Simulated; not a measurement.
**Random displacements in CdTe**

Theory: DFT PBE, scalar-relativistic, plane waves, PAW. The runs took a 420 eV cutoff, a Γ-centred 4×4×4 mesh and Gaussian smearing (0.05 eV). Spin–orbit coupling is left out, which matters for the heavy elements here. No spin polarisation. Energies are free energies at this smearing, counted from the undisturbed cell; pressure is positive in compression.

Reference structure (as given, not relaxed at this level):

```
Cd Te
1.0
     6.41000    0.00000    0.00000
     0.00000   -6.41000    0.00000
     0.00000    0.00000   -6.41000
Cd Te
4 4
Direct
  0.00000 0.50000 0.50000
  0.50000 0.00000 0.50000
  0.50000 0.50000 0.00000
  0.00000 0.00000 0.00000
  0.75000 0.75000 0.75000
  0.25000 0.25000 0.75000
  0.25000 0.75000 0.25000
  0.75000 0.25000 0.25000
```

After a displacement of all atoms with no net shift and a strain of the cell, the run gives ΔE = 18.3 meV/atom; stress (xx, yy, zz, yz, xz, xy; compression positive) (4.67, 4.72, 4.83, -0.01, -0.73, 0.36) GPa; gap on the mesh 0.86 eV.

| atom | Fx (eV/Å) | Fy | Fz |
| --- | --- | --- | --- |
| Cd1 | -0.024 | -0.083 | 0.092 |
| Cd2 | 0.252 | -0.360 | -0.010 |
| Cd3 | -0.290 | -0.281 | 0.706 |
| Cd4 | -0.119 | 0.052 | -0.392 |
| Te5 | -0.183 | 0.210 | -0.106 |
| Te6 | 0.416 | -0.265 | -0.011 |
| Te7 | -0.477 | -0.037 | 0.182 |
| Te8 | 0.424 | 0.763 | -0.461 |

Which displacements (Å, in the unstrained cell) and strain were applied?

```
atom ux uy uz
 Cd1   0.00   0.00   0.00
 Cd2  -0.04   0.02  -0.01
 Cd3   0.04   0.01  -0.02
 Cd4   0.03   0.00  -0.01
 Te5   0.02  -0.03   0.02
 Te6  -0.06   0.03   0.00
 Te7   0.05   0.03  -0.01
 Te8  -0.05  -0.06   0.03
```
Strain (Voigt, engineering shear): (0.0013, 0.0004, -0.0080, -0.0073, 0.0088, 0.0003).

Cost: 1 run of about 1.4 core-minutes, on Intel Xeon Platinum 8259CL (Skylake/Cascade Lake) (shared hosts).